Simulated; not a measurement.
# Nb₃N₅: 14N nuclear quadrupole resonance

Cell: a computed structure from the Materials Project (it need not be an observed phase), taken as it stands.

Space group Cmcm (No. 63); a = 3.8993, b = 10.3988, c = 10.3936 Å.

| site | Wyckoff | site symmetry | x | y | z |
| --- | --- | --- | --- | --- | --- |
| Nb1 | 8f | m.. | 0.5000 | 0.6308 | 0.4403 |
| Nb3 | 4c | m2m | 0.5000 | 0.7023 | 0.7500 |
| N7 | 8f | m.. | 0.5000 | 0.8088 | 0.9254 |
| N8 | 8f | m.. | 0.5000 | 0.5474 | 0.6196 |
| N11 | 4c | m2m | 0.5000 | 0.7355 | 0.2500 |

One atom of each set is listed; the run and its k-mesh use a cell of 16 atoms with edges of 5.55, 5.55, 10.39 Å.

All values are calculated (DFT, r2SCAN, plane waves and PAW (field gradients read without the response of the frozen cores, which leaves them typically 4 to 6 % off), scalar-relativistic, 500 eV cutoff, Γ-centred 8×8×3 k-points, Fermi–Dirac smearing 0.02 eV), not measured.

14N: I = 1, Q = 20.44 mb (year-2017 value). Static lattice, zero field.

Question: Predict the zero-field 14N lines of each site.

Answer: For I = 1 the lines are ν± = (3/4)|C_Q|(1 ± η/3) and ν₀ = |C_Q|η/2.

| site | atoms | V_zz (10²¹ V/m²) | C_Q (MHz) | η | line frequencies (MHz) |
| --- | --- | --- | --- | --- | --- |
| N7 | 4 | 0.49 | 0.243 | 0.61 | 0.0744, 0.145, 0.220 |
| N8 | 4 | -2.57 | -1.27 | 0.50 | 0.316, 0.796, 1.11 |
| N11 | 2 | 0.92 | 0.452 | 0.80 | 0.181, 0.249, 0.430 |

At this cell the r2SCAN pressure is -6 GPa, so with r2SCAN the cell would shrink if it were relaxed. The entry's cell may itself be off. The largest force is 0.4 eV/Å, so the atoms aren't at the calculated equilibrium and relaxing them would move these values. Without spin–orbit coupling (the program notes it for Nb) the gradients can shift by some per cent, and by up to a factor of two, as the program warns.

Run time: the run behind this (16 atoms in its input) took 35 s of wall time on one thread of AMD EPYC 9R45 (Zen 5), with a peak memory of 1.5 GiB. The command was `dft run input.yaml --threads 1 --pin off --max-ram 3072MiB --backend cpu --events-out ev --progress --plain --runs-dir out`. The host was shared, so the time is rough. The program was a development build.
